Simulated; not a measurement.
Zr2AlSi:

```
Zr Si Al
1.0
     3.84949    0.00000    0.00000
     0.00000    1.92723    5.09051
     0.00000   -1.92723    5.09051
Zr Si Al
2 1 1
Direct
  0.50000 0.85629 0.85629
  0.00000 0.14342 0.14342
  0.50000 0.57973 0.57973
  0.00000 0.42056 0.42056
```

The cell comes from a database or a generator and needn't be the stable form of this composition.

Base run:

```yaml
Program: an electronic-structure code
Functional: LDA
Potentials_or_basis: all-electron LAPW, scalar-relativistic
Cutoff: 173 eV (chosen from the basis error)
Basis_error_allowed: 0.002 eV/atom
k_mesh: 7 × 7 × 7
Occupations: fermi-dirac, width 0.05 eV
Spin: no spin polarisation
```

Its results: pressure -6.0 GPa; largest force 0.046 eV/Å.

Q: The run is repeated on the same cell with these changes: functional from LDA to r2SCAN. What comes out?

A: Pressure -0.6 GPa; largest force 0.109 eV/Å.

Wall time of the runs with 4 atoms in the input: LDA band structure, 34 s; r2SCAN band structure, 36 s. They ran on 2 threads of Arm Neoverse V2. Each time covers all that its run computed. The hosts were shared with other jobs. The program was a development build.
